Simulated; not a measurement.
# SiC: N on a C site

All numbers below come from DFT PBE, scalar-relativistic, plane waves, PAW. Run with 420 eV cutoff, 2×2×2 k-mesh, Gaussian smearing of 0.01 eV, collinear spin in charge 0 alone.

Host crystal, relaxed:

```xyz
8
Lattice="3.0941 0.0000 0.0000 -1.5471 2.6796 0.0000 0.0000 0.0000 10.1293" Properties=species:S:1:pos:R:3 pbc="T T T"
Si    1.5471    0.8932    9.4997
Si    0.0000    1.7864    4.4351
Si    0.0000    0.0000    6.9680
Si    0.0000    0.0000    1.9033
C     1.5471    0.8932    7.5951
C     0.0000    1.7864    2.5304
C     0.0000    0.0000    5.0692
C     0.0000    0.0000    0.0045
```

Supercell of 32 atoms, rows in host cell vectors: 0 -2 0; -2 0 0; 0 0 -1. Atoms relax at the host's cell from a start displaced at random by 0.06 Å near the defect, so other minima may exist. The cell is small, so energies carry finite-size errors of tenths of an eV. The host's Kohn–Sham gap is 2.22 eV. Atoms are taken from and returned to the elements' standard states. Charged cells are corrected for image charges with the computed static dielectric tensor (mean 10.6) and aligned with the host's potential at far atoms (alignment terms reach 0.01 eV). No band-filling term is added, and the Fermi level counts from the host's valence band top.

Starting moments were lost in some runs.

Defect: N on a C site at (0.667, 0.333, 0.750) of the host cell.

(1) What is the formation energy of the neutral defect?

(2) Does the neutral defect carry a moment, and how do its surroundings relax?

(3) Charges +1, 0 were computed. Which is stable where in the gap?

Results:

(1) -0.23 eV.

(2) It adds no moment. The nearest neighbours before are 3 Si at 1.89 Å, 1 Si at 1.91 Å; after relaxation the atoms near the site are 1 Si at 1.93 Å, 3 Si at 1.94 Å; the largest move is 0.05 Å.

(3) Among the charges computed the stable one is +1 at the valence band top, changing to 0 at 1.81 eV. In charge 0 the cell has partly filled bands: a level of the defect may be part filled, the carrier may sit in the host's bands, or levels may cross between the k points, so transitions that involve it are doubtful. Other sites of the defect weren't tried. Levels between neighbouring charges: (+1/0) 1.81 eV.

Cost: 3 runs of about 6.7 core-minutes in all, on Intel Xeon Platinum 8488C (Sapphire Rapids) (shared hosts).